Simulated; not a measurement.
I need a charge-density difference against the sublattices of BaMg2Sb2, space group P-3m1. Use the program, Python API. Level of theory (first run): PBEsol, PAW, cutoff 460 eV, 6×6×4 k-points, Fermi-Dirac smearing of 0.1 eV.

```
CELL_PARAMETERS angstrom
4.77000 0.00000 0.00000
-2.38500 4.13094 0.00000
0.00000 0.00000 8.10000
ATOMIC_POSITIONS crystal
Ba 0.00000 0.00000 0.00000
Mg 0.33333 0.66667 0.62470
Mg 0.66667 0.33333 0.37530
Sb 0.33333 0.66667 0.26800
Sb 0.66667 0.33333 0.73200
```

`drho_bamg2sb2.py`
```python
"""Density of BaMg2Sb2 less that of its sublattices."""

import dft as az
import numpy as np

VECTORS = np.array([
    [4.77, 0.0, 0.0],
    [-2.385, 4.130941, 0.0],
    [0.0, 0.0, 8.1],
])
SITES = [
    ("Ba", (0.0, 0.0, 0.0)),
    ("Mg", (1 / 3, 2 / 3, 0.6247)),
    ("Mg", (2 / 3, 1 / 3, 0.3753)),
    ("Sb", (1 / 3, 2 / 3, 0.268)),
    ("Sb", (2 / 3, 1 / 3, 0.732)),
]


def build(cell):
    crystal = az.Crystal(lattice=az.Lattice.of(cell))
    for symbol, position in SITES:
        crystal = crystal.atom(symbol, position)
    return crystal


def main() -> None:
    # same cell, cutoff and mesh for the crystal and its parts
    def solve(crystal):
        return (
            crystal.calculation()
            .scf(tolerance=1e-09)
            .functional(az.Functional.PBESOL)
            .occupations("fermi_dirac")  # fractional filling near the Fermi level
            .basis(460, grid_basis="typed")
            .kpoints(6, 6, 4)  # the mesh must be finer for metals
            .density()
            .run(threads=1)
        )


    whole = solve(build(VECTORS))
    difference = whole.density().channels[0].density_e_per_ang3.copy()
    binding = whole.report["free_energy_ev"]
    for element in ["Ba", "Mg", "Sb"]:
        part = az.Crystal(lattice=az.Lattice.of(VECTORS))
        for symbol, position in SITES:
            if symbol == element:
                part = part.atom(symbol, position)
        alone = solve(part)
        difference -= alone.density().channels[0].density_e_per_ang3
        binding -= alone.report["free_energy_ev"]
        print(f"{element} sublattice: {alone.report['n_electrons']:g} electrons, {alone.report['n_iterations']} iterations")

    voxel = abs(np.linalg.det(VECTORS)) / difference.size
    print(f"energy of the crystal less its unpolarised sublattices: {binding / len(SITES):.4f} eV/atom")
    print(f"net charge of the difference {difference.sum() * voxel:.5f} e, charge rearranged {0.5 * np.abs(difference).sum() * voxel:.3f} e")
    print(f"extremes {difference.min():.4f} and {difference.max():.4f} e/A^3")
    for (symbol, position) in SITES:
        index = tuple(int(round(p * n)) % n for p, n in zip(position, difference.shape))
        print(f"  change of the pseudo-density at the grid point nearest {symbol}: {difference[index]:+.4f} e/A^3")


if __name__ == "__main__":
    main()
```

`python drho_bamg2sb2.py` gives:
```text
Ba sublattice: 10 electrons, 9 iterations
Mg sublattice: 20 electrons, 8 iterations
Sb sublattice: 30 electrons, 9 iterations
energy of the crystal less its unpolarised sublattices: -2.5700 eV/atom
net charge of the difference 0.00000 e, charge rearranged 1.383 e
extremes -0.0406 and 0.1053 e/A^3
  change of the pseudo-density at the grid point nearest Ba: -0.0077 e/A^3
  change of the pseudo-density at the grid point nearest Mg: -0.0175 e/A^3
  change of the pseudo-density at the grid point nearest Mg: -0.0175 e/A^3
  change of the pseudo-density at the grid point nearest Sb: +0.0996 e/A^3
  change of the pseudo-density at the grid point nearest Sb: +0.0996 e/A^3
```

Reading the output:
- The fields are valence quantities on the plane-wave grid; their values near the nuclei depend on the potentials.
- The starting cell is as deposited in a crystallographic database; the results hold for this polymorph, which needn't be the stable one.
- Charge moved counts every rearrangement, bonding and polarisation too, and is no transfer between atoms; the bare sublattices are artificial references. Values near the nuclei depend on the potentials.
- Wall time of the script: 13 s on 1 thread of AMD EPYC 7R43 64-Core Processor (Zen 3) (shared host), peak memory 0.55 GiB.
